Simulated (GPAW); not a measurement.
Crystal: TaSe2.

```
Ta Se
1.0
     3.50985    0.00000    0.00000
    -1.75492    3.03962    0.00000
     0.00000    0.00000    6.59960
Ta Se
1 2
Direct
  0.00000 0.00000 0.00000
  0.33333 0.66667 0.24661
  0.66667 0.33333 0.75339
```

The cell is a database's computed one.

| Quantity | Value |
| --- | --- |
| Program | GPAW 26.7.0 |
| Task | single point |
| Functional | PBE |
| Potentials or basis | GPAW PAW data sets (gpaw-data 1.2.1) |
| Cutoff | 600 eV |
| Basis | pw |
| k mesh | 9 × 9 × 4 |
| Occupations | fermi-dirac, width 0.05 eV |
| Spin | no spin polarisation |

On this cell: pressure 1.4 GPa; largest force 0.329 eV/Å; band gap on the k mesh none (metal or under the smearing width).

The same run follows on a disturbed copy (atoms moved at random, drawn with an rms of 0.05 Å):

```
Ta Se
1.0
     3.50985    0.00000    0.00000
    -1.75492    3.03962    0.00000
     0.00000    0.00000    6.59960
Ta Se
1 2
Direct
  0.98285 0.99040 0.99719
  0.32553 0.67852 0.24461
  0.66716 0.33483 0.75436
```

Question: What does the disturbed cell give?

Answer: The energy (extrapolated to zero smearing) moves by +7.8 meV/atom; pressure 2.2 GPa; largest force 0.686 eV/Å; band gap on the k mesh none (metal or under the smearing width).

Forces on the atoms (eV/Å):
```
Ta   0.121  0.296  0.312
Se   0.106 -0.240  0.333
Se  -0.226 -0.056 -0.645
```

Stress tensor (GPa, compression positive):
```
 1.50 -0.49  1.19
-0.49  1.06 -0.67
 1.19 -0.67  3.94
```

Caveats: this functional lacks dispersion, which binds the layers, so the pressure and a relaxed spacing across them are unreliable (some runs).

Run times: of two timed runs behind this (PBE single point; inputs of 3 atoms), the shorter took 27 s of wall time and the longer 95 s, on one thread of Intel Xeon 6975P-C (Granite Rapids). The hosts were shared, so the times are rough.
